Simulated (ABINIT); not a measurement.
# Si (Fd-3m) in ABINIT: settings compared

One crystal, Si, is run at these levels: PBE, r2SCAN; tasks: single point.

Program: ABINIT 10.8.3 (patched build). These are calculated values, not measurements. Logs are shortened: lines on timing, memory, paths and dates and some standing lists are left out, and cuts for length are marked. The log counts tension as positive stress, the text compression.

## (1) The structure

It takes space group Fd-3m (No. 227, cubic). The conventional cell has a = 5.444 Å, b = 5.444 Å, c = 5.444 Å, α = 90.00°, β = 90.00°, γ = 90.00°. Si (site symmetry -43m) has 4 Si at 2.36 Å as nearest neighbours.

## (2) Single point, PBE

run.abi reads:

```
pp_dirpath "./"
pseudos "Si.GGA_PBE-JTH.xml"

acell 3.8492788627 3.8492788627 3.8492788627 Angstrom
rprim
     0.0000000000     0.7071067812     0.7071067812
     0.7071067812     0.0000000000     0.7071067812
     0.7071067812     0.7071067812     0.0000000000
ntypat 1
znucl 14
natom 2
typat 1 1
xred
     0.5000000000     0.5000000000     0.5000000000
     0.7500000000     0.7500000000     0.7500000000

ecut 408.170794 eV
pawecutdg 30.0

kptopt 1
ngkpt 5 5 5
nshiftk 1
shiftk 0.0 0.0 0.0

ixc 11

nband 8
occopt 3
tsmear 0.05 eV

nstep 100
tolvrs 1.0e-9

iomode 3
prtwf 0
prtden 0
prteig 0
prtebands 0
```

Potentials or basis: JTH PAW PBE v2.0.

Run with:

```console
$ abinit run.abi > log 2>&1
```

run.abo:

```text
.Version 10.8.3 of ABINIT
 Symmetries : space group Fd -3 m (#227); Bravais cF (face-center cubic)
================================================================================
 Values of the parameters that define the memory need of the present run
     intxc =       0    ionmov =       0      iscf =      17    lmnmax =       8
     lnmax =       4     mgfft =      27  mpssoang =       2    mqgrid =    3001
     natom =       2  nloc_mem =       2    nspden =       1   nspinor =       1
    nsppol =       1      nsym =      48    n1xccc =       1    ntypat =       1
    occopt =       3   xclevel =       2
       mpw =         769          nfft =       19683          nkpt =          10
 PAW method is used; the additional fine FFT grid is defined by:
   mgfftf=        36    nfftf =     46656
================================================================================
================================================================================

--------------------------------------------------------------------------------
------------- Echo of variables that govern the present computation ------------
--------------------------------------------------------------------------------
 -outvars: echo values of preprocessed input variables --------
            acell      7.2740828327E+00  7.2740828327E+00  7.2740828327E+00 Bohr
              amu      2.80855000E+01
             ecut      1.50000000E+01 Hartree
              ixc          11
         kptrlatt        5    0    0      0    5    0      0    0    5
          kptrlen      3.63704142E+01
            natom           2
            nband           8
            ngfft          27      27      27
          ngfftdg          36      36      36
             nkpt          10
            nstep         100
             nsym          48
           ntypat           1
           occopt           3
        pawecutdg      3.00000000E+01 Hartree
         pawxcdev           0
           prtden           0
        prtebands           0
           prteig           0
            prtwf           0
            rprim      0.0000000000E+00  7.0710678120E-01  7.0710678120E-01
                       7.0710678120E-01  0.0000000000E+00  7.0710678120E-01
                       7.0710678120E-01  7.0710678120E-01  0.0000000000E+00
          spgroup         227
           tolvrs      1.00000000E-09
           tsmear      1.83746611E-03 Hartree
            typat      1  1
           useylm           1
           xangst      2.7218511865E+00  2.7218511865E+00  2.7218511865E+00
                       4.0827767798E+00  4.0827767798E+00  4.0827767798E+00
            xcart      5.1435532980E+00  5.1435532980E+00  5.1435532980E+00
                       7.7153299471E+00  7.7153299471E+00  7.7153299471E+00
             xred      5.0000000000E-01  5.0000000000E-01  5.0000000000E-01
                       7.5000000000E-01  7.5000000000E-01  7.5000000000E-01
            znucl       14.00000

================================================================================

 chkinp: Checking input parameters for consistency.

================================================================================
== DATASET  1 ==================================================================

--- !DatasetInfo
iteration_state: {dtset: 1, }
dimensions: {natom: 2, nkpt: 10, mband: 8, nsppol: 1, nspinor: 1, nspden: 1, mpw: 769, }
cutoff_energies: {ecut:  15.0, pawecutdg:  30.0, }
electrons: {nelect:   8.00000000E+00, charge:   0.00000000E+00, occopt:   3.00000000E+00, tsmear:   1.83746611E-03, }
meta: {optdriver: 0, ionmov: 0, optcell: 0, iscf: 17, paral_kgb: 0, }
...

 Exchange-correlation functional for the present dataset will be:
  GGA: Perdew-Burke-Ernzerhof functional - ixc=11
  J.P.Perdew, K.Burke, M.Ernzerhof, PRL 77, 3865 (1996)

 Real(R)+Recip(G) space primitive vectors, cartesian coordinates (Bohr,Bohr^-1):
 R(1)=  0.0000000  5.1435533  5.1435533  G(1)= -0.0972091  0.0972091  0.0972091
 R(2)=  5.1435533  0.0000000  5.1435533  G(2)=  0.0972091 -0.0972091  0.0972091
 R(3)=  5.1435533  5.1435533  0.0000000  G(3)=  0.0972091  0.0972091 -0.0972091
 Unit cell volume ucvol=  2.7215714E+02 bohr^3
 Angles (23,13,12)=  6.00000000E+01  6.00000000E+01  6.00000000E+01 degrees

 Coarse grid specifications (used for wave-functions):

 getcut: wavevector=  0.0000  0.0000  0.0000  ngfft=  27  27  27
         ecut(hartree)=     15.000   => boxcut(ratio)=   2.05317

 Fine grid specifications (used for densities):

 getcut: wavevector=  0.0000  0.0000  0.0000  ngfft=  36  36  36
         ecut(hartree)=     30.000   => boxcut(ratio)=   2.00724

--- Pseudopotential description ------------------------------------------------
- pspini: atom type   1  psp file is ./Si.GGA_PBE-JTH.xml
 Pseudopotential format is: paw10
 basis_size (lnmax)=  4 (lmn_size=  8), orbitals=   0   0   1   1
 Spheres core radius: rc_sph= 1.90944987
 Shapefunction is BESSEL type: shapef(r,l)=aa(1,l)*jl(q(1,l)*r)+aa(2,l)*jl(q(2,l)*r)
 Radius for shape functions =  1.60149249
 Compensation charge density is not taken into account in XC energy/potential

   7.57164669E+01                                ecore*ucvol(ha*bohr**3)
--------------------------------------------------------------------------------

================================================================================

--- !BeginCycle
iteration_state: {dtset: 1, }
solver: {iscf: 17, nstep: 100, nline: 4, wfoptalg: 10, }
tolerances: {tolvrs: 1.00E-09, }
...

     iter   Etot(hartree)      deltaE(h)  residm     nres2
 ETOT  1  -7.9614367077814    -7.961E+00 5.562E-02 2.113E+00
 ETOT  2  -7.9721619114945    -1.073E-02 8.603E-03 4.055E-01
 ETOT  3  -7.9707253706467     1.437E-03 2.359E-04 6.841E-03
 ETOT  4  -7.9708275431599    -1.022E-04 6.476E-05 2.541E-03
 ETOT  5  -7.9708868727992    -5.933E-05 2.090E-05 3.814E-05
 ETOT  6  -7.9708869948642    -1.221E-07 1.219E-05 3.535E-06
 ETOT  7  -7.9708873503142    -3.554E-07 7.045E-06 3.429E-07
 ETOT  8  -7.9708873874331    -3.712E-08 6.469E-06 8.957E-08
 ETOT  9  -7.9708873959119    -8.479E-09 5.701E-06 8.707E-09
 ETOT 10  -7.9708873971306    -1.219E-09 6.202E-06 6.601E-09
 ETOT 11  -7.9708873975281    -3.975E-10 5.924E-06 6.023E-10

 At SCF step   11       nres2   =  6.02E-10 < tolvrs=  1.00E-09 =>converged.

 Cartesian components of stress tensor (hartree/bohr^3)
  sigma(1 1)= -4.90690767E-05  sigma(3 2)=  0.00000000E+00
  sigma(2 2)= -4.90690767E-05  sigma(3 1)=  0.00000000E+00
  sigma(3 3)= -4.90690767E-05  sigma(2 1)=  0.00000000E+00

--- !ResultsGS
iteration_state: {dtset: 1, }
comment   : Summary of ground state results
lattice_vectors:
- [  0.0000000,   5.1435533,   5.1435533, ]
- [  5.1435533,   0.0000000,   5.1435533, ]
- [  5.1435533,   5.1435533,   0.0000000, ]
lattice_lengths: [   7.27408,    7.27408,    7.27408, ]
lattice_angles: [ 60.000,  60.000,  60.000, ] # degrees, (23, 13, 12)
lattice_volume:   2.7215714E+02
convergence: {deltae: -3.975E-10, res2:  6.023E-10, residm:  5.924E-06, diffor: null, }
etotal    :  -7.97088740E+00
entropy   :   0.00000000E+00
fermie    :   2.03295866E-01
cartesian_stress_tensor: # hartree/bohr^3
- [ -4.90690767E-05,   0.00000000E+00,   0.00000000E+00, ]
- [  0.00000000E+00,  -4.90690767E-05,   0.00000000E+00, ]
- [  0.00000000E+00,   0.00000000E+00,  -4.90690767E-05, ]
pressure_GPa:   1.4437E+00
xred      :
- [  5.0000E-01,   5.0000E-01,   5.0000E-01, Si]
- [  7.5000E-01,   7.5000E-01,   7.5000E-01, Si]
cartesian_forces: # hartree/bohr
- [  2.09399617E-28,  -1.04699808E-28,   0.00000000E+00, ]
- [ -2.09399617E-28,   1.04699808E-28,   0.00000000E+00, ]
force_length_stats: {min:   2.34115889E-28, max:   2.34115889E-28, mean:   2.34115889E-28, }
...

 Integrated electronic density in atomic spheres:
 ------------------------------------------------
 Atom  Sphere_radius  Integrated_density
    1        1.90945          1.55069913
    2        1.90945          1.55069913

================================================================================

 ----iterations are completed or convergence reached----

 Mean square residual over all n,k,spin=   74.089E-09; max=  59.244E-07
 reduced coordinates (array xred) for    2 atoms
       0.500000000000      0.500000000000      0.500000000000
       0.750000000000      0.750000000000      0.750000000000
 rms dE/dt=  1.0312E-27; max dE/dt=  1.6156E-27; dE/dt below (all hartree)
    1       0.000000000000     -0.000000000000      0.000000000000
    2      -0.000000000000      0.000000000000      0.000000000000

 cartesian coordinates (angstrom) at end:
    1      2.72185118654499     2.72185118654499     2.72185118654499
    2      4.08277677981749     4.08277677981749     4.08277677981749

 cartesian forces (hartree/bohr) at end:
    1      0.00000000000000    -0.00000000000000     0.00000000000000
    2     -0.00000000000000     0.00000000000000     0.00000000000000
 frms,max,avg= 1.3516687E-28 2.0939962E-28   0.000E+00  0.000E+00  0.000E+00 h/b

 cartesian forces (eV/Angstrom) at end:
    1      0.00000000000000    -0.00000000000000     0.00000000000000
    2     -0.00000000000000     0.00000000000000     0.00000000000000
 frms,max,avg= 6.9505600E-27 1.0767761E-26   0.000E+00  0.000E+00  0.000E+00 e/A
 length scales=  7.274082832749  7.274082832749  7.274082832749 bohr
              =  3.849278862700  3.849278862700  3.849278862700 angstroms
 Fermi (or HOMO) energy (hartree) =   0.20330   Average Vxc (hartree)=  -0.34683
 Eigenvalues (hartree) for nkpt=  10  k points:
 kpt#   1, nband=  8, wtk=  0.00800, kpt=  0.0000  0.0000  0.0000 (reduced coord)
  -0.24535    0.19297    0.19297    0.19297    0.28709    0.28709    0.28709    0.31303
      occupation numbers for kpt#   1
   2.00000    1.99279    1.99279    1.99279    0.00000    0.00000    0.00000    0.00000
 prteigrs : prtvol=0 or 1, do not print more k-points.

--- !EnergyTerms
iteration_state     : {dtset: 1, }
comment             : Components of total free energy in Hartree
kinetic             :  3.01666290242864E+00
hartree             :  5.56103594116478E-01
xc                  : -4.77406720778643E+00
Ewald energy        : -8.37832950413793E+00
psp_core            :  2.78208639150036E-01
local_psp           : -2.35846941579791E+00
PAW spherical_terms :  3.68901752972988E+00
internal            : -7.97087346229724E+00
'-kT*entropy'       : -4.43199539264817E-06
total_energy        : -7.97087789429263E+00
total_energy_eV     : -2.16898637101148E+02
...

--- !EnergyTermsDC
iteration_state     : {dtset: 1, }
comment             : '"Double-counting" decomposition of free energy'
band_energy         :  5.95429403230471E-02
Ewald energy        : -8.37832950413793E+00
psp_core            :  2.78208639150036E-01
xc_dc               : -1.92929802357943E+00
PAW spherical_terms :  1.99899298271157E+00
internal            : -7.97088296553271E+00
'-kT*entropy'       : -4.43199539264817E-06
total_energy_dc     : -7.97088739752811E+00
total_energy_dc_eV  : -2.16898895697360E+02
...

--- !EnergyTermsWithPAWCore
iteration_state     : {dtset: 1, }
comment             : 'Components of total free energy, including PAW core contributions'
Total energy        : -5.80069201094439E+02
Total energy DC     : -5.80069210597675E+02
Total energy (eV)   : -1.57844870803784E+04
Total energy DC (eV): -1.57844873389746E+04
...

 Cartesian components of stress tensor (hartree/bohr^3)
  sigma(1 1)= -4.90690767E-05  sigma(3 2)=  0.00000000E+00
  sigma(2 2)= -4.90690767E-05  sigma(3 1)=  0.00000000E+00
  sigma(3 3)= -4.90690767E-05  sigma(2 1)=  0.00000000E+00

-Cartesian components of stress tensor (GPa)         [Pressure=  1.4437E+00 GPa]
- sigma(1 1)= -1.44366208E+00  sigma(3 2)=  0.00000000E+00
- sigma(2 2)= -1.44366208E+00  sigma(3 1)=  0.00000000E+00
- sigma(3 3)= -1.44366208E+00  sigma(2 1)=  0.00000000E+00

== END DATASET(S) ==============================================================
================================================================================

 -outvars: echo values of variables after computation  --------
            acell      7.2740828327E+00  7.2740828327E+00  7.2740828327E+00 Bohr
           etotal     -7.9708873975E+00
            fcart      2.0939961673E-28 -1.0469980837E-28  0.0000000000E+00
                      -2.0939961673E-28  1.0469980837E-28  0.0000000000E+00
            rprim      0.0000000000E+00  7.0710678120E-01  7.0710678120E-01
                       7.0710678120E-01  0.0000000000E+00  7.0710678120E-01
                       7.0710678120E-01  7.0710678120E-01  0.0000000000E+00
           strten     -4.9069076709E-05 -4.9069076709E-05 -4.9069076709E-05
                       0.0000000000E+00  0.0000000000E+00  0.0000000000E+00
           xangst      2.7218511865E+00  2.7218511865E+00  2.7218511865E+00
                       4.0827767798E+00  4.0827767798E+00  4.0827767798E+00
             xred      5.0000000000E-01  5.0000000000E-01  5.0000000000E-01
                       7.5000000000E-01  7.5000000000E-01  7.5000000000E-01
 Calculation completed.
```

Wall time 3.5 s (1 thread of Arm Neoverse V2, shared host); peak memory 0.11 GiB.

Results:

* Free energy: -216.8989 eV
* Pressure: 1.4 GPa
* Band gap on the k mesh: 0.60 eV, indirect (least direct gap 2.56 eV)
* Valence electrons inside the program's atomic spheres: Si 1.55 (radii [1.0104] Å)

Caveat: an odd mesh through Γ misses points on the zone boundary, where band edges often lie.

(Part 1 of 2 ends here.)
